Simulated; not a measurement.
# Sb (Pm-3m): further runs

The runs below take Sb through band structure, single point, equation of state, with LDA.

Program: an electronic-structure code. These are calculated values, not measurements. Logs are shortened: lines on timing, memory, paths and dates and some standing lists are left out, and cuts for length are marked.

### Step 1. The structure

Symmetry: Pm-3m, No. 221, cubic system. The conventional cell has a = 3.160 Å, b = 3.160 Å, c = 3.160 Å, α = 90.00°, β = 90.00°, γ = 90.00°. Sb (site symmetry m-3m) has 6 Sb at 3.16 Å as nearest neighbours.

This isn't the form of Sb at room conditions, which is rhombohedral.

### Step 2. Band structure, LDA

input.yaml reads:

```yaml
crystal:
  lattice:
    - [3.16, 0.0, 0.0]
    - [0.0, 3.16, 0.0]
    - [0.0, 0.0, 3.16]
  atoms:
    - { symbol: Sb, position: [0.0, 0.0, 0.0] }
kpoints:
  mp_grid: { grid: [8, 8, 8] }
  band_path:
    path:
      - [0.0, 0.0, 0.0]
      - [0.0, 0.5, 0.0]
      - [0.5, 0.5, 0.0]
      - [0.0, 0.0, 0.0]
      - [0.5, 0.5, 0.5]
      - [0.0, 0.5, 0.0]
    npoints: 12
scf:
  occupations: { method: fermi_dirac, width: 0.05 }
hamiltonian:
  xc: lda
  pseudopotentials: { kind: all_electron, lapw: { basis_error: 0.001 } }
output:
  forces: true
  stress: true
  eigenvalues: true
```

Potentials or basis: all-electron LAPW, scalar-relativistic.

The run is started by

```bash
dft run input.yaml --threads 1 --pin off --max-ram 3072MiB --backend cpu --events-out ev --progress --plain --runs-dir out
```

The log of the run:

```text
Warning: RAYON_NUM_THREADS=1 ignored (pool sized by the plan → 1); use --threads N
LAPW: plane waves up to 6.960 Å⁻¹, error target 1.0e-3 eV per atom; small_component_spin mean_spin; Sb in spheres of 1.580 Å, 23 of its electrons in bands, Dirac shells [] (how accurate: hamiltonian.pseudopotentials.lapw.basis_error, Limitations)
Engine: dft, x86_64-unknown-linux-gnu
Pseudopotentials: kind: all_electron
Pseudopotential: Sb, LAPW, valence charge 23, lapw/all_electron/scalar/gaussian/Sb, Koelling and Harmon's equation, gaussian nucleus
Functional definition: SPW92
  exchange = slater_x
  correlation = pw_c
Crystal: 1 atoms, lattice volume = 31.554 Å³
Basis set: ecut = 184.54075183024275 eV, 179 PW (Γ), exchange–correlation at level 2
Bands: 16, of which v1, the nominal top of the filled ones, is band 12 counted from 1 (11 counted from 0)
Symmetry: 48 space group operations
Space group: Pm-3m (ITA 221), of the structure as read, at distance tolerance 3.2e-5 Å
k-points: 35 of 512
Non-local potential: Sb, projectors of the file, none
Initial density: superposition of atomic densities (chi_scale 0.1, normalization cell)
Initial wavefunctions: plane waves of lowest kinetic energy (no species holds an atomic orbital)
Functional: x = slater, c = lda
iter 1 solved again at ethr=6.20e-5 eV; its pass at ethr=1.00e-1 eV (dr2=1.43e-2 eV) is discarded
SCF iter   1: F=—  HF=-176219.590132 eV  |F-HF|=—  |Δ(HF+E_count)|=         —  Δρ=7.99e-3  dr2=1.43e-2  ethr=6.20e-5  ⟨swp⟩=3.3  Hψ=3942  notcnv=0
preconditioner: auto → LDOS  [insulator: Δε(μ)=0.197 eV  Ē_g=11.880 eV  σ=0.050 eV  W_gap=0.52  n_scr=6 (ndim 8)  ℏωp=14.8 eV  f_vac=0.024  D(μ)=0.99/eV (n_scr^D=6)  ε∞_Penn≈2.5  β→1.0]
iter 2 solved again at ethr=2.47e-6 eV; its pass at ethr=6.20e-5 eV (dr2=5.69e-4 eV) is discarded
SCF iter   2: F=—  HF=-176219.586115 eV  |F-HF|=—  |Δ(HF+E_count)|=   4.02e-3  Δρ=2.13e-3  dr2=5.70e-4  ethr=2.47e-6  ⟨swp⟩=2.0  Hψ=2670  notcnv=0
SCF iter   3: F=—  HF=-176219.585082 eV  |F-HF|=—  |Δ(HF+E_count)|=   1.03e-3  Δρ=5.75e-4  dr2=5.95e-5  ethr=2.47e-6  ⟨swp⟩=2.0  Hψ=1562  notcnv=0
SCF iter   4: F=—  HF=-176219.584198 eV  |F-HF|=—  |Δ(HF+E_count)|=   8.85e-4  Δρ=1.59e-4  dr2=7.71e-6  ethr=2.59e-7  ⟨swp⟩=2.0  Hψ=1562  notcnv=0
SCF iter   5: F=—  HF=-176219.584049 eV  |F-HF|=—  |Δ(HF+E_count)|=   1.48e-4  Δρ=3.98e-5  dr2=5.75e-7  ethr=3.35e-8  ⟨swp⟩=2.0  Hψ=1562  notcnv=0
SCF iter   6: F=—  HF=-176219.584041 eV  |F-HF|=—  |Δ(HF+E_count)|=   8.35e-6  Δρ=6.06e-6  dr2=1.93e-8  ethr=2.50e-9  ⟨swp⟩=2.0  Hψ=1562  notcnv=0
SCF iter   7: F=-176219.584041 eV  HF=-176219.584041 eV  |F-HF|=5.53e-10  |Δ(HF+E_count)|=   9.85e-8  Δρ=8.37e-7  dr2=3.84e-10  ethr=8.40e-11  ⟨swp⟩=2.0  Hψ=1562  notcnv=0
SCF 1 converged in 7 iterations: F = -176219.584041 eV  dr2 = 3.84e-10
NSCF: frozen V_eff on 61 k-points
SCF converged after 7 iterations
Free energy (F): -176219.584041 eV
Harris-Foulkes:  -176219.584041 eV  (|F-HF|=5.53e-10)
Internal energy: -176219.576731 eV  (E = F + TS)
E sigma→0 (E₀):  -176219.580386 eV
Entropy (-TS):   -0.007310 eV (-7.310 meV/atom)
Fermi energy:    11.270503 eV
--- Per-component energies (eV) ---
  E_band       = -921.628841
  E_kinetic    = 185662.588884
  E_xc         = -4492.560215
  E_electrostatic = -357389.605400  (all electrons and nuclei)
  E_smearing   = -0.007310  (= −TS)
  E_closure    = 0.000000  (closes the sum)
  E_atoms      = -176214.878511  (free atoms, spherical and without spin; not in F)
  Σ components = -176219.584041   (vs F -176219.584041, Δ=0.00e0)
  Basis errors (estimates in eV, not in F): energy 3.2e-4 per atom: plane waves 3.1e-4 (1.7e-4 summed), levels above the bands 4.6e-64, relativity 2.1e-9, radial functions 6.2e-6, core shells 2.2e-10; eigenvalues (radial functions only) 4.4e-6; not estimated: angular momenta, meshes, grids; target (lapw.basis_error) 1.0e-3; muffin-tin radii Sb 1.580 Å
--- Forces (eV/Å), atoms counted from 1 ---
  atom   1  Sb    -0.00000000     0.00000000     0.00000000
  max |Σ_I F_I| component: 6.41e-31 eV/Å
--- Stress (GPa, compression-positive) ---
       -5.688684      -0.000000       0.000000
       -0.000000      -5.688684       0.000000
        0.000000       0.000000      -5.688684
  P = ⅓ Tr σ = -5.6887 GPa (-56.887 kbar)
--- Band table (eV; the first three rows and the last of 35) ---
  k-point 0: bands = ["-132.3825", "-85.5041", "-85.5041", "-85.5041", "-17.6432", "-17.6432", "-17.4943", "-17.4943", "-17.4943", "-0.6793", "14.4118", "14.4118", "14.4118", "18.5037", "18.5037", "19.1610"]
  k-point 1: bands = ["-132.3825", "-85.5045", "-85.5041", "-85.5041", "-17.6424", "-17.6239", "-17.4998", "-17.4998", "-17.4939", "-0.4684", "12.3627", "14.6140", "14.6140", "18.6883", "19.1038", "21.1871"]
  k-point 2: bands = ["-132.3825", "-85.5052", "-85.5041", "-85.5041", "-17.6405", "-17.5773", "-17.5129", "-17.5129", "-17.4929", "0.1385", "9.4996", "15.1659", "15.1659", "19.2338", "19.7041", "24.8871"]
  k-point 34: bands = ["-132.3823", "-85.5061", "-85.5061", "-85.5061", "-17.5717", "-17.5717", "-17.5717", "-17.4334", "-17.4334", "6.3077", "9.8330", "9.8330", "9.8330", "16.3747", "16.3747", "16.3747"]
```

Wall time 3.9 s (1 thread of Intel Xeon Platinum 8488C (Sapphire Rapids), shared host); peak memory 0.27 GiB.

Results:

```yaml
Free_energy: -176219.5840 eV
Pressure: -5.7 GPa
Band_gap_along_the_path: none (metal or under the smearing width)
```

Levels at the corners of the path, in eV from the Fermi level:
```csv
point,band 7,band 8,band 9,band 10,band 11,band 12,band 13,band 14,band 15,band 16
Γ,-28.76,-28.76,-28.76,-11.95,3.14,3.14,3.14,7.23,7.23,7.89
X,-28.80,-28.78,-28.76,-9.75,-5.11,4.94,4.94,9.48,10.45,11.32
M,-28.80,-28.80,-28.71,-7.46,-3.21,-3.21,2.50,6.73,13.09,13.09
Γ,-28.76,-28.76,-28.76,-11.95,3.14,3.14,3.14,7.23,7.23,7.89
R,-28.84,-28.70,-28.70,-4.96,-1.44,-1.44,-1.44,5.10,5.10,5.10
X,-28.80,-28.78,-28.76,-9.75,-5.11,4.94,4.94,9.48,10.45,11.32
```

Caveat: spin-orbit coupling is left out, which moves the levels of the heavy elements.

### Step 3. Single point, LDA, 29.66 Å³/atom (volume scaled by 0.94)

input.yaml reads:

```yaml
crystal:
  lattice:
    - [3.0954921035, 0.0, 0.0]
    - [0.0, 3.0954921035, 0.0]
    - [0.0, 0.0, 3.0954921035]
  atoms:
    - { symbol: Sb, position: [0.0, 0.0, 0.0] }
kpoints:
  mp_grid: { grid: [8, 8, 8] }
scf:
  occupations: { method: fermi_dirac, width: 0.05 }
hamiltonian:
  xc: lda
  pseudopotentials: { kind: all_electron, lapw: { basis_error: 0.001 } }
output:
  forces: true
  stress: true
  eigenvalues: true
```

Potentials or basis: all-electron LAPW, scalar-relativistic.

The run is started by

```bash
dft run input.yaml --threads 1 --pin off --max-ram 3072MiB --backend cpu --events-out ev --progress --plain --runs-dir out
```

Run time: 2.5 s. Hardware: 1 thread of Intel Xeon Platinum 8488C (Sapphire Rapids), shared host; peak memory 0.28 GiB.

It converged, with:

- Free energy: -176219.6353 eV
- Pressure: -2.8 GPa
- Band gap on the k mesh: none (metal or under the smearing width)

### Step 4. Single point, LDA, 30.29 Å³/atom (volume scaled by 0.96)

Changes to input.yaml since step 3:

```diff
@@ -2,5 +2,5 @@
   lattice:
-    - [3.0954921035, 0.0, 0.0]
-    - [0.0, 3.0954921035, 0.0]
-    - [0.0, 0.0, 3.0954921035]
+    - [3.117292062, 0.0, 0.0]
+    - [0.0, 3.117292062, 0.0]
+    - [0.0, 0.0, 3.117292062]
   atoms:
```

The run is started by

```bash
dft run input.yaml --threads 1 --pin off --max-ram 3072MiB --backend cpu --events-out ev --progress --plain --runs-dir out
```

Run time: 2.6 s. Hardware: 1 thread of Intel Xeon Platinum 8488C (Sapphire Rapids), shared host; peak memory 0.27 GiB.

It converged, with:

```yaml
Free_energy: -176219.6221 eV
Pressure: -3.9 GPa
Band_gap_on_the_k_mesh: none (metal or under the smearing width)
```

### Step 5. Single point, LDA, 30.92 Å³/atom (volume scaled by 0.98)

Changes to input.yaml since step 4:

```diff
@@ -2,5 +2,5 @@
   lattice:
-    - [3.117292062, 0.0, 0.0]
-    - [0.0, 3.117292062, 0.0]
-    - [0.0, 0.0, 3.117292062]
+    - [3.1387913073, 0.0, 0.0]
+    - [0.0, 3.1387913073, 0.0]
+    - [0.0, 0.0, 3.1387913073]
   atoms:
```

The run is started by

```bash
dft run input.yaml --threads 1 --pin off --max-ram 3072MiB --backend cpu --events-out ev --progress --plain --runs-dir out
```

It took 2.5 s on 1 thread of Intel Xeon Platinum 8488C (Sapphire Rapids), shared host; peak memory 0.27 GiB.

It converged, with:

```yaml
Free_energy: -176219.6048 eV
Pressure: -4.8 GPa
Band_gap_on_the_k_mesh: none (metal or under the smearing width)
```

### Step 6. Single point, LDA, 31.55 Å³/atom

Changes to input.yaml since step 5:

```diff
@@ -2,5 +2,5 @@
   lattice:
-    - [3.1387913073, 0.0, 0.0]
-    - [0.0, 3.1387913073, 0.0]
-    - [0.0, 0.0, 3.1387913073]
+    - [3.16, 0.0, 0.0]
+    - [0.0, 3.16, 0.0]
+    - [0.0, 0.0, 3.16]
   atoms:
```

Potentials or basis: all-electron LAPW, scalar-relativistic.

The run is started by

```bash
dft run input.yaml --threads 1 --pin off --max-ram 3072MiB --backend cpu --events-out ev --progress --plain --runs-dir out
```

It took 2.7 s on 1 thread of Intel Xeon Platinum 8488C (Sapphire Rapids), shared host; peak memory 0.27 GiB.

Results (log left out):

| Quantity | Value |
| --- | --- |
| Free energy | -176219.5840 eV |
| Pressure | -5.7 GPa |
| Band gap on the k mesh | none (metal or under the smearing width) |

### Step 7. Single point, LDA, 32.19 Å³/atom (volume scaled by 1.02)

Changes to input.yaml since step 6:

```diff
@@ -2,5 +2,5 @@
   lattice:
-    - [3.16, 0.0, 0.0]
-    - [0.0, 3.16, 0.0]
-    - [0.0, 0.0, 3.16]
+    - [3.1809277622, 0.0, 0.0]
+    - [0.0, 3.1809277622, 0.0]
+    - [0.0, 0.0, 3.1809277622]
   atoms:
```

The run is started by

```bash
dft run input.yaml --threads 1 --pin off --max-ram 3072MiB --backend cpu --events-out ev --progress --plain --runs-dir out
```

It took 2.8 s on 1 thread of Intel Xeon Platinum 8488C (Sapphire Rapids), shared host; peak memory 0.27 GiB.

It converged, with:

```yaml
Free_energy: -176219.5601 eV
Pressure: -6.4 GPa
Band_gap_on_the_k_mesh: none (metal or under the smearing width)
```

### Step 8. Single point, LDA, 32.82 Å³/atom (volume scaled by 1.04)

Changes to input.yaml since step 7:

```diff
@@ -2,5 +2,5 @@
   lattice:
-    - [3.1809277622, 0.0, 0.0]
-    - [0.0, 3.1809277622, 0.0]
-    - [0.0, 0.0, 3.1809277622]
+    - [3.2015837161, 0.0, 0.0]
+    - [0.0, 3.2015837161, 0.0]
+    - [0.0, 0.0, 3.2015837161]
   atoms:
```

The run is started by

```bash
dft run input.yaml --threads 1 --pin off --max-ram 3072MiB --backend cpu --events-out ev --progress --plain --runs-dir out
```

Wall time 2.9 s (1 thread of Intel Xeon Platinum 8488C (Sapphire Rapids), shared host); peak memory 0.27 GiB.

Results (log left out):

- Free energy: -176219.5335 eV
- Pressure: -7.1 GPa
- Band gap on the k mesh: none (metal or under the smearing width)

### Step 9. Single point, LDA, 33.45 Å³/atom (volume scaled by 1.06)

Changes to input.yaml since step 8:

```diff
@@ -2,5 +2,5 @@
   lattice:
-    - [3.2015837161, 0.0, 0.0]
-    - [0.0, 3.2015837161, 0.0]
-    - [0.0, 0.0, 3.2015837161]
+    - [3.2219765189, 0.0, 0.0]
+    - [0.0, 3.2219765189, 0.0]
+    - [0.0, 0.0, 3.2219765189]
   atoms:
```

Potentials or basis: all-electron LAPW, scalar-relativistic.

The run is started by

```bash
dft run input.yaml --threads 1 --pin off --max-ram 3072MiB --backend cpu --events-out ev --progress --plain --runs-dir out
```

Wall time 2.9 s (1 thread of Intel Xeon Platinum 8488C (Sapphire Rapids), shared host); peak memory 0.28 GiB.

It converged, with:

```
Free energy            : -176219.5045 eV
Pressure               : -7.6 GPa
Band gap on the k mesh : none (metal or under the smearing width)
```

### Step 10. Equation of state, LDA

This step only gathers the single runs of the series.

What came out:

```
Equilibrium volume : 28.34 Å³/atom (rough: see the caveat)
Bulk modulus       : 69 GPa (rough)
```

Energy against volume, from the lowest point:
```tsv
volume (Å³/atom)	energy (meV/atom)
29.661	0.00
30.292	13.20
30.923	30.45
31.554	51.24
32.186	75.14
32.817	101.78
33.448	130.79
```

Caveat: the minimum lies near or beyond the end of the volumes run.
